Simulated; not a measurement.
# MnSe (R-3m): equation of state

An exercise on one series of results from a longer session: the logs are not shown, and one member is left open.

The COD entry's cell or inner coordinates are ideal or old and differ from later refinements, so a difference from it is no clean test against experiment.

Computed with an electronic-structure code (DFT PBE+U (U_eff = 3.9 eV on Mn 3d), scalar-relativistic, plane waves, PAW, unless a step's input says otherwise).

### Starting point

Symmetry: R-3m, No. 166, trigonal system. The conventional cell has a = 3.920 Å, b = 3.920 Å, c = 9.557 Å, α = 90.00°, β = 90.00°, γ = 120.00°. Around Mn (site symmetry -3m) lie 6 Se at 2.77 Å. Se (site symmetry -3m) is surrounded by 6 Mn at 2.77 Å.

As a file:

```
Mn Se
1.0
    -2.75476   -2.75476    5.52644
    -5.52644   -2.75476    2.75476
    -2.75476   -5.52644    2.75476
Mn Se
2 2
Direct
  0.00000 0.00000 0.00000
  0.50000 0.50000 0.50000
  0.25000 0.25000 0.25000
  0.75000 0.75000 0.75000
```

An earlier run at PBE+U (U_eff = 3.9 eV on Mn 3d) left this cell at 21.195 Å³/atom and -0.01 GPa (8×8×8 mesh). The large moments point both ways and cancel.

Volume factors to run: 0.980, 1.020, 0.960, 1.040.

The first run:

Contents of input.yaml:

```yaml
crystal:
  lattice:
    - [-2.7362728924, -2.7362728924, 5.4893456206]
    - [-5.4893456206, -2.7362728924, 2.7362728924]
    - [-2.7362728924, -5.4893456206, 2.7362728924]
  atoms:
    - { symbol: Mn, position: [0.0, 0.0, 0.0], spin: 4.97 }
    - { symbol: Se, position: [1.2500000041, -0.7499999959, -0.7499999959] }
    - { symbol: Mn, position: [0.5, 0.5, 0.5], spin: -4.97 }
    - { symbol: Se, position: [1.7499999959, -0.2500000041, -0.2500000041] }
basis:
  ecutwfc: 420
  ecutrho_ratio: 4
kpoints:
  mp_grid: { grid: [8, 8, 8] }
hamiltonian:
  xc: pbe
  hubbard:
    sites:
      - { species: Mn, l: d, u_eff: 3.9, starting_ns: start.occupation_matrices }
    ns_hold: { iters: 6 }
scf:
  occupations: { method: gaussian, width: 0.05 }
  lower_state_search: "off"
output:
  forces: true
  stress: true
  eigenvalues: true
  populations: true
magnetization:
  spin_polarized: true
relax:
  f_tol: 0.01
  max_steps: 40
  cell: { stress_tol: 0.1, fix: [volume] }
```

The open shells start from the occupation matrices of the run at the neighbouring geometry (file start.occupation_matrices).

Launch:

```sh
> dft run input.yaml --threads 4 --pin off --max-ram 10240MiB --backend cpu --events-out ev --progress --plain --runs-dir out
```

Among the steps run: Volume × 0.980; Volume × 1.020; Volume × 0.960; Volume × 1.040.

One table of the session follows, with a row left open; its other results are not shown here.

It belongs to the step «The fit». 

| volume (Å³/atom) | energy (meV/atom) | pressure (GPa) | gap (eV) | moment of atom 1 (μB) |
| --- | --- | --- | --- | --- |
| 20.347 | 7.13 | 2.80 | 1.46 | 4.48 |
| 20.771 | 1.70 | 1.32 | 1.45 | 4.50 |
| 21.195 | 0.00 | -0.01 | 1.43 | 4.52 |
| 21.619 | ? | ? | ? | ? |
| 22.043 | 6.33 | -2.30 | 1.39 | 4.55 |

Estimate the missing values for volume (Å³/atom) = 21.619.

Worked estimate for «energy (meV/atom)». A straight line through the neighbours (21.195, 0.00) and (22.043, 6.33) gives 0.00 + (6.33 − 0.00) × (21.619 − 21.195) / (22.043 − 21.195) = 3.17; a parabola fitted to 3 rows on both sides gives 1.54.

**Answer.** energy (meV/atom): 1.65; pressure (GPa): -1.22; gap (eV): 1.41; moment of atom 1 (μB): 4.54. In «energy (meV/atom)» the line misses by +1.52 and the parabola by -0.11.

To keep in mind: Warnings in the runs' records: anti translation declined, stability check not made.

Timing: 5 of the runs behind this (inputs of 4 atoms) needed 6.8 to 16 s of wall time each (median 7.1 s), on 4 threads of AMD EPYC 9R45 (Zen 5). The hosts were shared, so the times are rough. The program was a development build.
